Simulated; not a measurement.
Wanted: the native input for a run.

- Task: relaxation of cell and atoms
- Functional: PBEsol
- Potentials or basis: built-in PAW
- Cutoff: 420 eV (not typed: the program's choice for these potentials)
- k mesh: 13 × 13 × 13
- Occupations: fermi-dirac, width 0.05 eV
- Spin: no spin polarisation
- Target pressure: 30 GPa
- Target pressure (GPa): 30

Ti2Ag:

```
Ag Ti
1.0
    -1.47266    1.47266    5.91196
     1.47266   -1.47266    5.91196
     1.47266    1.47266   -5.91196
Ag Ti
1 2
Direct
  0.00000 0.00000 0.00000
  0.67151 0.67151 0.00000
  0.32849 0.32849 0.00000
```

The cell comes from a database or a generator and needn't be the stable form of this composition.

These files were run (other wordings do the same):

input.yaml

```yaml
crystal:
  lattice:
    - [-1.47266412, 1.47266412, 5.91195787]
    - [1.47266412, -1.47266412, 5.91195787]
    - [1.47266412, 1.47266412, -5.91195787]
  atoms:
    - { symbol: Ag, position: [0.0, 0.0, 0.0] }
    - { symbol: Ti, position: [0.67151062, 0.67151062, 0.0] }
    - { symbol: Ti, position: [0.32848938, 0.32848938, 0.0] }
hamiltonian:
  xc: pbesol
  pseudopotentials: { kind: paw }
kpoints:
  mp_grid: { grid: [13, 13, 13] }
scf:
  occupations: { method: fermi_dirac, width: 0.05 }
output:
  forces: true
  stress: true
  eigenvalues: true
relax:
  f_tol: 0.01
  max_steps: 40
  cell: { stress_tol: 0.05, p_target: 30.0 }
```

Potentials or basis: built-in PAW.

Launch:

```sh
$ dft run input.yaml --threads 2 --pin off --max-ram 5632MiB --backend cpu --events-out ev --progress --plain --runs-dir out
```

Results of the run:

- Relaxed volume: 13.97 Å³/atom
- Relaxed cell: a = 6.149 Å, b = 6.149 Å, c = 6.149 Å, α = 154.86°, β = 154.86°, γ = 35.85°
- Space group after relaxing (to 0.05 Å): I4/mmm (No. 139)
- Energy change on relaxing (the enthalpy is what falls): +209.1 meV/atom
- Ionic steps: 8
- Pressure after relaxing: 30.0 GPa
- Band gap on the k mesh: none (metal or under the smearing width)

Caveat: the volume moved by over 15 %; the plane-wave basis is chosen anew once the cell has moved, so the energies of steps on either side of that aren't comparable; the PAW data sets come from PBE, with cores solved anew for the run's functional, which leaves a small shift of forces and pressure.

Run time: 110 s on 2 threads of Intel(R) Xeon(R) Processor @ 2.50GHz (Skylake/Cascade Lake), with other jobs on the host, peak memory 0.54 GiB.
